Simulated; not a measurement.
# TaS2 under changes of volume

One of the cells (18.984 Å³/atom); the others are scaled copies at fixed shape and fractional positions:

```
Ta S
1.0
     3.35000    0.00000    0.00000
    -1.67500    2.90119    0.00000
     0.00000    0.00000    5.86000
Ta S
1 2
Direct
  0.00000 0.00000 0.00000
  0.66667 0.33333 0.75000
  0.33333 0.66667 0.25000
```

* Program: an electronic-structure code
* Functional: r2SCAN
* Potentials or basis: all-electron LAPW, scalar-relativistic
* Cutoff: 258 eV (chosen from the basis error)
* Basis error allowed: 0.002 eV/atom
* k mesh: 9 × 9 × 5
* Occupations: fermi-dirac, width 0.05 eV
* Spin: no spin polarisation

```csv
volume (Å³/atom),energy over the lowest point (meV/atom),pressure (GPa),largest force (eV/Å)
17.845,?,?,?
18.225,77.35,14.9,1.748
18.605,46.52,11.2,1.359
18.984,24.11,7.8,0.996
19.364,9.34,4.7,0.657
19.744,1.53,1.9,0.341
20.123,0.00,-0.6,0.045
```

**Question.** What does the run at 17.845 Å³/atom give?

**Answer.** Energy over the lowest point 117.54 meV/atom; pressure 19.1 GPa; largest force 2.166 eV/Å.

Worked out: A Birch-Murnaghan fit of order 3 (a polynomial in V^(-2/3)) to the other rows has its minimum at 20.03 Å³/atom with B0 = V·E''(V) = 131 GPa and B' = 4.0 at fixed shape and positions, which overstates the stiffness. It gives 117.51 meV/atom at 17.845 Å³/atom, against the run's 117.54, and -dE/dV = 19.0 GPa, against 19.1.

Energies are extrapolated to zero smearing.

Caveats: forces of over 1 eV/Å show positions far from the minimum, so gaps and moduli don't describe the material at rest (some runs).

The runs don't all hold the same shells in valence.

Cost: 7 timed runs behind this (r2SCAN single point; inputs of 3 atoms) took 4.7 to 5.5 s of wall time each (median 5 s), on 2 threads of AMD EPYC 9R45 (Zen 5). Launch command: `dft run input.yaml --threads 2 --pin off --max-ram 6144MiB --backend cpu --events-out ev --progress --plain --runs-dir out`. The hosts were shared, and the program was a development build.
